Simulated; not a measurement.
## BaAu₂: frozen-core PAW against all-electron methods

```xyz
3
Lattice="4.7079 0.0000 0.0000 -2.3540 4.0772 0.0000 0.0000 0.0000 4.1190" Properties=species:S:1:pos:R:3 pbc="T T T"
Ba    0.0000    0.0000    0.0000
Au    0.0000    2.7181    2.0595
Au    2.3540    1.3591    2.0595
```

Atom numbers follow the list: Ba1, Au2, Au3.

The cell is COD entry 1510358, as deposited and not checked against the literature; nothing was relaxed. The listed cell was then made from it by scaling, straining or moving an atom.

No spin–orbit coupling, which matters for the heavy atoms here.

Methods: DFT, PBEsol, PAW with the program's default frozen-core files, scalar-relativistic; DFT, PBEsol, all-electron LAPW, scalar-relativistic.

For PAW: a Γ-centred 9×9×9 k mesh, Fermi–Dirac smearing of 0.03 eV, cutoff 420 eV, no spin polarisation; the PAW files were made with PBE, and the program remakes their frozen cores for this functional. LAPW targets a basis error of 1 meV/atom. The runs share mesh, smearing and spin set-up. Plane-wave (PAW) pressures include the program's estimate of the Pulay term.

Stress and pressure are positive in compression.

The change that made this cell: equal xx and yy strain of -2 %.

PAW results:

| quantity | PAW |
| --- | --- |
| pressure (GPa) | 2.37 |
| stress xx (GPa) | 2.90 |
| stress zz (GPa) | 1.31 |

Question: What does LAPW (all electrons) give for the same quantities?

Answer: 
```csv
quantity,LAPW
pressure (GPa),2.37
stress xx (GPa),2.90
stress zz (GPa),1.30
```

Timing: of two timed runs behind this (inputs of 3 atoms), the shorter needed 4.5 s of wall time and the longer 31 s, on one thread of AMD EPYC 9R45 (Zen 5). Launch command: `dft run input.yaml --threads 1 --pin off --max-ram 4096MiB --backend cpu --events-out ev --progress --plain --runs-dir out`. The hosts were shared, and the program was a development build.
